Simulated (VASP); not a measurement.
A run of VASP 6.6.1:

File INCAR:

```
SYSTEM = TaRu
PREC     = Accurate       ! precision mode
ENCUT    = 550            ! plane-wave cutoff, eV
EDIFF    = 1E-7           ! SCF threshold, eV
ISMEAR   = 0              ! smearing method
SIGMA    = 0.1            ! smearing width, eV
LREAL    = .FALSE.        ! projectors in reciprocal space
LASPH    = .TRUE.         ! aspherical terms in the spheres
NELM     = 100            ! most SCF steps
ALGO     = Fast           ! electronic algorithm
ISIF     = 2              ! what is computed and relaxed
LWAVE    = .FALSE.        ! write WAVECAR
LCHARG   = .FALSE.        ! write CHGCAR
GGA      = PE             ! functional
NBANDS   = 22             ! bands
```

Contents of KPOINTS:

```
regular mesh
0
G
  9 9 8
  0 0 0
```

File POSCAR:

```
TaRu
1.0
    3.0530000000      0.0000000000      0.0000000000
    0.0000000000      3.0530000000      0.0000000000
    0.0000000000      0.0000000000      3.3890000000
Ta Ru
1 1
Cartesian
    1.5265000000      1.5265000000      1.6945000000
    0.0000000000      0.0000000000      0.0000000000
```

Potentials or basis: VASP PAW PBE potentials, release 64 (Ta_sv_GW, Ru_sv_GW).

Command:

```console
$ cat potpaw_PBE.64/Ta_sv_GW/POTCAR potpaw_PBE.64/Ru_sv_GW/POTCAR > POTCAR
$ mpirun -np 1 vasp_std > vasp.out
```

Hardware: 1 thread of Intel(R) Xeon(R) Platinum 8488C (Sapphire Rapids) (shared host).

**Question.** Estimate the wall time of this run.

**Answer.** Run time: 62 s on 1 thread of Intel(R) Xeon(R) Platinum 8488C (Sapphire Rapids), with other jobs on the host, peak memory 0.2 GiB. Counts: scf iterations 21, k points 75.
